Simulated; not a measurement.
Te2Mo: the effect of Hubbard term

Crystal: Te2Mo.

```
Te Mo
1.0
     3.51820    0.00000    0.00000
    -1.75910    3.04685    0.00000
     0.00000    0.00000   13.97360
Te Mo
4 2
Direct
  0.66667 0.33333 0.37900
  0.33333 0.66667 0.87900
  0.66667 0.33333 0.12100
  0.33333 0.66667 0.62100
  0.66667 0.33333 0.75000
  0.33333 0.66667 0.25000
```

Alike in all runs:

```yaml
Program: an electronic-structure code
Task: projected density of states
Functional: r2SCAN
Potentials_or_basis: built-in PAW
Cutoff: "500 eV (not typed: the program's choice for these potentials)"
k_mesh: 9 × 9 × 2
Occupations: fermi-dirac, width 0.05 eV
Spin: no spin polarisation
Hubbard_projectors: ortho-atomic (the default)
Double_counting: fll (the default)
```

```csv
Hubbard term,gap on the mesh (eV),pressure (GPa),largest force (eV/Å)
none,0.89,2.2,0.08
Mo d U = 1 eV,0.90,2.1,0.09
Mo d U = 2 eV,0.92,2.0,0.11
Mo d U = 3 eV,0.94,1.9,0.13
Mo d U = 4 eV,0.94,1.8,0.15
Mo d U = 5 eV,0.91,1.7,0.17
Mo d U = 6 eV,?,?,?
```

Q: What does the run with Hubbard term Mo d U = 6 eV give?

A: gap on the mesh 0.64 eV; pressure 1.8 GPa; largest force 0.20 eV/Å.

Worked out: A parabola through the other rows of the gap on the mesh, of slope -0.0281 eV per eV there, extrapolates to 0.89 eV, against the run's 0.64. A straight line through the other rows of the pressure, of slope -0.1 GPa per eV, extrapolates to 1.6 GPa, against the run's 1.8. A straight line through the other rows of the largest force, of slope 0.0186 eV/Å per eV, extrapolates to 0.19 eV/Å, against the run's 0.20.

Caveats: odd divisions of the mesh miss points on the zone boundary, where band edges often lie, so the gap on the mesh can be too wide; spin-orbit coupling is left out, which moves the levels of the heavy elements; the PAW data sets come from PBE, with cores solved anew for the run's functional, which leaves a small shift of forces and pressure; the density of states is complete only up to the lowest level of the last band computed; the U is typed as a test and isn't derived for this compound (some runs).

A k mesh can miss the band edges.

Timing: 7 timed runs behind this (inputs of 6 atoms) took 27 to 37 s of wall time each (median 31 s), on 2 threads of Intel Xeon Platinum 8259CL (Skylake/Cascade Lake). Launch command: `dft run input.yaml --threads 2 --pin off --max-ram 5632MiB --backend cpu --events-out ev --progress --plain --runs-dir out`. The hosts were shared, and the program was a development build.
